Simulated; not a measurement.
# NbSb2: the relaxed cell by functional

The starting cell is an entry of the Crystallography Open Database (1965):

```
Nb Sb
1.0
     5.11950   -1.81595    0.00000
     5.11950    1.81595    0.00000
    -4.17531    0.00000    7.21149
Nb Sb
2 4
Direct
  0.84300 0.84300 0.30400
  0.15700 0.15700 0.69600
  0.14200 0.14200 0.02700
  0.85800 0.85800 0.97300
  0.59600 0.59600 0.39300
  0.40400 0.40400 0.60700
```

Atoms and cell were relaxed at zero pressure with plane-wave PAW DFT (one set of PAW datasets, made under PBE, for all functionals; 420 eV, r2SCAN 500 eV; 6×6×3 Γ-centred mesh, fermi-dirac occupations of width 0.100 eV; no spin polarisation, no spin-orbit coupling, no dispersion correction), keeping the symmetry (C2/m, No. 12).

Which functional gives the smallest cell, and how wide is the spread?

The relaxed conventional cells:

| functional | a (Å) | b (Å) | c (Å) | β (°) | volume (Å³/atom) | formation energy (eV/atom) |
| --- | --- | --- | --- | --- | --- | --- |
| LDA | 10.162 | 3.595 | 8.256 | 120.05 | 21.76 | -0.331 |
| PBEsol | 10.231 | 3.615 | 8.310 | 120.05 | 22.17 | -0.329 |
| PBE | 10.353 | 3.672 | 8.418 | 120.08 | 23.08 | -0.269 |
| r2SCAN | 10.289 | 3.676 | 8.401 | 120.10 | 22.91 | -0.319 |
| the entry | 10.239 | 3.632 | 8.333 | 120.07 | 22.35 | – |

LDA gives the smallest volume and PBE the largest, 6.1 % more, the usual order, since LDA overbinds and PBE's gradient terms loosen the lattice. Against the entry's volume: LDA -2.6 %, PBEsol -0.8 %, PBE +3.3 %, r2SCAN +2.5 %; PBEsol comes nearest. The formation energies span 0.06 eV an atom.

Caveats: each relaxation keeps the start's symmetry, so a distorted cell may lie lower; computed cells are at 0 K with fixed nuclei, while the entry holds thermal expansion, often some tenths of a per cent in volume and more in soft crystals; formation energies are at zero smearing against the elements' usual phases under the same functional, gases as free molecules, uncorrected.

Cost: 5 timed runs behind this (inputs of 6 atoms) needed 15 to 85 s of wall time each (median 17 s), on 2 threads of AMD EPYC 9R45 (Zen 5) or Intel Xeon Platinum 8488C (Sapphire Rapids). Launch command: `dft run input.yaml --threads 2 --pin off --max-ram 5632MiB --backend cpu --events-out ev --progress --plain --runs-dir out`. The hosts were shared with other jobs. The program was a development build.
